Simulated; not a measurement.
# Be2B: a single-point run

Wanted: a converged single-point run for Be2B, and a check of what comes out. The structure is shown as the input types it.

Method: DFT, r2SCAN, PAW with the program's default frozen-core files, scalar-relativistic (as first typed).

## 1. The structure to begin with

It takes space group Fm-3m (No. 225, cubic). Conventional cell: a = 4.574 Å, b = 4.574 Å, c = 4.574 Å, α = 90.00°, β = 90.00°, γ = 90.00°. Around Be (site symmetry -43m) lie 4 B at 1.98 Å. B (site symmetry m-3m) has 8 Be at 1.98 Å as nearest neighbours.

As a file:

```
CELL_PARAMETERS angstrom
0.00000 2.28688 2.28688
2.28688 0.00000 2.28688
2.28688 2.28688 0.00000
ATOMIC_POSITIONS crystal
Be 0.75000 0.75000 0.75000
Be 0.25000 0.25000 0.25000
B 0.00000 0.00000 0.00000
```

## 2. The run

File input.yaml:

```yaml
crystal:
  lattice:
    - [0.0, 2.2868789639, 2.2868789639]
    - [2.2868789639, 0.0, 2.2868789639]
    - [2.2868789639, 2.2868789639, 0.0]
  atoms:
    - { symbol: Be, position: [0.75, 0.75, 0.75] }
    - { symbol: Be, position: [0.25, 0.25, 0.25] }
    - { symbol: B, position: [0.0, 0.0, 0.0] }
kpoints:
  mp_grid: { grid: [15, 15, 15] }
  band_path:
    path:
      - [0.0, 0.0, 0.0]
      - [0.5, 0.0, 0.5]
      - [0.625, 0.25, 0.625]
      - [0.375, 0.375, 0.75]
      - [0.0, 0.0, 0.0]
      - [0.5, 0.5, 0.5]
      - [0.5, 0.25, 0.75]
      - [0.5, 0.0, 0.5]
    npoints: 14
scf:
  occupations: { method: gaussian, width: 2.0 }
  max_iter: 50
hamiltonian:
  xc: r2scan
  pseudopotentials: { kind: paw }
output:
  forces: true
  stress: true
  eigenvalues: true
  efg: { contact_densities: true }
  populations: true
```

Command:

```
$ dft run input.yaml --threads 1 --pin off --max-ram 4096MiB --backend cpu --events-out ev --progress --plain --runs-dir out
```

What happens when this is run?

The run converged and reported no error. Convergence says nothing about whether the input makes sense.

The suspect setting: scf.occupations.method is gaussian; scf.occupations.width is 2.0. A smearing of this width stands for electrons at many thousands of kelvin; it empties bonding states and fills antibonding ones.

The test: set scf.occupations.method to fermi_dirac and scf.occupations.width to 0.03.

Time and hardware: of two timed runs behind this (inputs of 3 atoms), the shorter took 6.2 s of wall time and the longer 11 s, on one thread of Arm Neoverse V1. The hosts were shared, so the times are rough. The program was a development build.
